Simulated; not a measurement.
ZrB: checking dH/dP = V

These are results of DFT PBEsol, scalar-relativistic, plane waves, PAW, not measurements. (420 eV cutoff, 14×14×14 k-mesh, Gaussian smearing of 0.10 eV, no spin polarisation)

Reference structure (relaxed):

```
Zr B
1.0
     0.00000    2.43110    2.43110
     2.43110    0.00000    2.43110
     2.43110    2.43110    0.00000
Zr B
1 1
Direct
  0.00000 0.00000 0.00000
  0.50000 0.50000 0.50000
```

Cell and atoms were relaxed at each target pressure within the start's symmetry (Fm-3m), at zero temperature; other phases can be more stable under pressure. H = E + PV with P the target; E is the free energy at the smearing used, whose derivative the pressure is, per atom and counted from zero pressure. The mesh named is that at zero pressure; some other pressures ran on another.

```
P (GPa) V (Å³/atom) E − E0 (meV) H − H0 (meV)
      0       14.368           0.0           0.0
      2       14.199           1.1         178.3
      5       13.967           6.2         442.1
     10       13.623          22.3         872.6
     20       13.031          77.1        1703.7
     40       12.121         244.1        3270.2
```

**Question.** Thermodynamics gives dH/dP = V along a relaxed path. Integrate V over P by the trapezoid rule and compare with the computed enthalpies.

**Answer.** With 1 eV/Å³ = 160.22 GPa, each step adds the mean volume times ΔP / 160.22:
```tsv
P (GPa)	∫V dP (meV)	H − H0 (meV)	difference (meV)
2	178.3	178.3	0.0
5	442.0	442.1	-0.1
10	872.5	872.6	0.0
20	1704.3	1703.7	0.6
40	3274.2	3270.2	4.0
```

V(P) curves upward, so the trapezoid rule runs high; integrating a smooth curve through the same points (P as a polynomial of degree 4 in ln V) puts that excess at about 4.2 meV at 40 GPa, against the 4.0 meV found.

**Question.** At 40 GPa, how much of the enthalpy change is stored energy and how much is the PV term?

**Answer.** E rises by 244 meV/atom and PV is 40 × 12.121 / 160.22 = 3026 meV/atom, so PV makes 93 % of ΔH. So between rival structures at high pressure a small difference in volume can outweigh the difference in energy: 1 % of this volume is worth 30.3 meV/atom at this pressure.

**Question.** What bulk modulus do the lowest pressures give?

**Answer.** From the pressures that the runs reached, -2.02 GPa (14.545 Å³) and 2.05 GPa (14.199 Å³), B = −ΔP/Δln V = 4.07 / 0.0241 = 169 GPa, a mean over that range.

Run times: 7 of the runs behind this (inputs of 2 atoms) needed 2.4 to 5.7 s of wall time each (median 4.4 s), on 1 to 4 threads of AMD EPYC 7R43 (Zen 3) or Intel Xeon 6975P-C (Granite Rapids). Of these: PBEsol cell relaxation, 2.6 s on 4 threads. Launch command of the longest: `dft run input.yaml --threads 1 --pin off --max-ram 2560MiB --backend cpu --events-out ev --progress --plain --runs-dir out`. The hosts were shared with other jobs. The program was a development build.
